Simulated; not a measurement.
The following input was run with an electronic-structure code.

```yaml
crystal:
  lattice:
    - [-1.6919402362, 1.6919402362, 1.6919402362]
    - [1.6919402362, -1.6919402362, 1.6919402362]
    - [1.6919402362, 1.6919402362, -1.6919402362]
  atoms:
    - { symbol: Ta, position: [0.0, 0.0, 0.0] }
basis:
  ecutwfc: 420
kpoints:
  mp_grid: { grid: [18, 18, 18] }
hamiltonian:
  xc: pbe
scf:
  occupations: { method: gaussian, width: 0.1 }
output:
  forces: true
  stress: true
  eigenvalues: true
```

Launched with
```bash
dft run input.yaml --threads 1 --pin off --max-ram 2560MiB --backend cpu --events-out ev --progress --plain --runs-dir out
```

All numbers below come from DFT PBE, scalar-relativistic, plane waves, PAW.

Part of what the program printed, abridged:

```
Pseudopotentials: kind: paw
Pseudopotential: Ta, paw, valence charge 13, recommended cutoff 420 eV (normal)
Functional definition: PBE
Crystal: 1 atom, lattice volume = 19.374 Å³
Basis set: ecut = 420 eV, 369 PW (Γ), exchange–correlation on 40×40×40 points (8 copies of the dense FFT grid, shifted against one another)
Bands: 11, of which v1, the nominal top of the filled ones, is band 7 counted from 1 (6 counted from 0)
Symmetry: 48 space group operations
Space group: Im-3m (ITA 229), of the structure as read, at distance tolerance 2.7e-5 Å
k-points: 195 of 5832
Initial density: superposition of atomic densities (neutral atoms: chi_scale 0, normalization atom), corrected by the library's trained network
Initial wavefunctions: pseudopotential atomic-orbital guess
Functional: x = pbe(κ = 0.804, μ = 0.21951497), c = pbe(β = 0.06672455)
SCF iter   1: F=—  HF=-9932.218032 eV  |F-HF|=—  |Δ(HF+E_count)|=         —  Δρ=1.92e-3  dr2=2.07e-4  ethr=1.77e-3  ⟨swp⟩=5.1  Hψ=11934  notcnv=0
SCF iter   2: F=—  HF=-9932.217982 eV  |F-HF|=—  |Δ(HF+E_count)|=   5.00e-5  Δρ=9.94e-4  dr2=6.08e-5  ethr=1.59e-6  ⟨swp⟩=2.1  Hψ=4700  notcnv=0
SCF iter   3: F=—  HF=-9932.218061 eV  |F-HF|=—  |Δ(HF+E_count)|=   7.84e-5  Δρ=2.12e-4  dr2=3.45e-6  ethr=4.67e-7  ⟨swp⟩=2.6  Hψ=3336  notcnv=0
SCF iter   4: F=—  HF=-9932.218059 eV  |F-HF|=—  |Δ(HF+E_count)|=   1.44e-6  Δρ=7.96e-5  dr2=3.86e-7  ethr=2.65e-8  ⟨swp⟩=2.3  Hψ=3205  notcnv=0
SCF iter   5: F=-9932.218059 eV  HF=-9932.218059 eV  |F-HF|=5.06e-8  |Δ(HF+E_count)|=   1.18e-7  Δρ=4.08e-5  dr2=9.76e-8  ethr=2.97e-9  ⟨swp⟩=1.0  Hψ=2087  notcnv=0
SCF iter   6: F=-9932.218059 eV  HF=-9932.218059 eV  |F-HF|=5.95e-10  |Δ(HF+E_count)|=   3.97e-8  Δρ=4.26e-6  dr2=1.14e-9  ethr=7.51e-10  ⟨swp⟩=3.7  Hψ=8231  notcnv=0
SCF 1 converged in 6 iterations: F = -9932.218059 eV  dr2 = 1.14e-9
SCF converged after 6 iterations
Free energy (F): -9932.218059 eV
Harris-Foulkes:  -9932.218059 eV  (|F-HF|=5.95e-10)
Internal energy: -9932.211456 eV  (E = F + TS)
E sigma→0 (E₀):  -9932.214758 eV
Entropy (-TS):   -0.006603 eV (-6.603 meV/atom)
Fermi energy:    17.149279 eV
--- Per-component energies (eV) ---
  E_band       = -123.595078
  E_kinetic    = 363.517102
  E_local      = -588.995865  (includes V_loc(G=0)·N_el)
  E_nonlocal   = 14.114025
  E_hartree    = 201.570641
  E_xc         = -217.586483
  E_vxc        = -202.882324  (∫ρ·V_xc dr)
  E_paw        = -8396.241580  (= ΣΔE_a)
  E_vpaw       = -112.489120  (= ΣTr[D̂ρ^β])
  E_aug_tail   = 0.000140  (compensation charges beyond the density's cutoff)
  E_ewald      = -1308.589437
  E_smearing   = -0.006603  (= −TS)
--- Forces (eV/Å), atoms counted from 1 ---
  atom   1  Ta     0.00000000     0.00000000     0.00000000
--- Stress (GPa, compression-positive) ---
      -10.149340       0.000000       0.000000
        0.000000     -10.149340       0.000000
        0.000000       0.000000     -10.149340
  P = ⅓ Tr σ = -10.1493 GPa (-101.493 kbar)
--- Band table (eV; the first three rows and the last of 195) ---
  k-point 0: bands = ["-50.1295", "-16.1612", "-16.1612", "-16.1612", "9.5291", "17.8732", "17.8732", "17.8732", "20.8964", "20.8964", "31.4715"]
  k-point 1: bands = ["-50.1270", "-16.1910", "-16.1706", "-16.1613", "9.6551", "17.7920", "17.8505", "17.9962", "20.7652", "20.8971", "31.5823"]
  k-point 2: bands = ["-50.1198", "-16.2761", "-16.1976", "-16.1616", "10.0219", "17.5678", "17.7544", "18.3614", "20.4861", "20.9058", "31.8567"]
  k-point 194: bands = ["-49.9830", "-16.8122", "-16.8122", "-16.8122", "13.7537", "13.7537", "23.4074", "23.4074", "23.4074", "25.1301", "25.1301"]
```

The run converged.

The run took 1.1 s on 1 thread of Intel(R) Xeon(R) 6975P-C (Granite Rapids) (shared host), peak memory 0.37 GiB.

Spin–orbit coupling is left out, which can shift energies with elements as heavy as these.